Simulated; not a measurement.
**Al$_{3}$Ni$_{2}$Pt: what symmetry allows forces and stress to be**

```yaml
crystal:
  lattice:
    - [2.96631, 0.00000, 0.00000]
    - [0.00000, 2.96631, 0.00000]
    - [0.00000, 0.00000, 8.86840]
  atoms:
    - { symbol: Al, position: [0.50000, 0.53034, 0.18374] }
    - { symbol: Al, position: [0.50000, 0.50000, 0.50000] }
    - { symbol: Al, position: [0.50000, 0.50000, 0.81625] }
    - { symbol: Ni, position: [0.00000, 0.00000, 0.33426] }
    - { symbol: Ni, position: [0.00000, 0.00000, 0.66573] }
    - { symbol: Pt, position: [0.00000, 0.00000, 0.00000] }
```

The calculation used DFT PBE, scalar-relativistic, plane waves, PAW.

Plane waves to 420 eV, a k mesh through Γ of 10×10×4 on the computed 6-atom cell and Gaussian smearing (0.10 eV); no spin polarisation.

This distorted cell has space group Pm, with 2 operations.

Problem. Without a calculation: in which directions can each atom feel a force?

Solution. A force must be left unchanged by every operation that keeps its atom in place, so it lies in the space that those operations leave fixed. Atoms that the group maps onto each other feel forces of one size.
| atom | site symmetry | operations at the site | equivalent to atom | allowed force (Cartesian) |
| --- | --- | --- | --- | --- |
| Al1 | m | 2 | 1 | in the plane normal to (1.00, 0.00, 0.00) |
| Al2 | m | 2 | 2 | in the plane normal to (1.00, 0.00, 0.00) |
| Al3 | m | 2 | 3 | in the plane normal to (1.00, 0.00, 0.00) |
| Ni4 | m | 2 | 4 | in the plane normal to (1.00, 0.00, 0.00) |
| Ni5 | m | 2 | 5 | in the plane normal to (1.00, 0.00, 0.00) |
| Pt6 | m | 2 | 6 | in the plane normal to (1.00, 0.00, 0.00) |

That leaves 12 independent force components of 18, tied by 2 conditions that the forces sum to zero, so 10 remain. A relaxation in this cell that keeps the symmetry moves the atoms in these directions alone.

Problem. And the stress tensor?

Solution. It must be invariant under the point group, which leaves 4 independent components: xz, xy vanish.

Problem. Do the computed values obey this?

Solution. Yes. Forces (eV/Å):
```
Al1  0.000 -0.538 -0.100
Al2  0.000  0.023 -0.003
Al3  0.000  0.030  0.101
Ni4  0.000  0.289  0.330
Ni5  0.000  0.016 -0.290
Pt6  0.000  0.181 -0.038
```

Stress (GPa, compression positive, xx yy zz yz xz xy): 0.32 0.14 0.44 0.10 0.00 0.00. The program imposes the same operations on density, forces and stress, so this confirms the analysis and is no independent test of the calculation.

Spin–orbit coupling is left out, which can shift energies with elements as heavy as these.

The PBE single point behind this (6 atoms in its input) took 28 s of wall time on one thread (processor not recorded). The program was a development build.
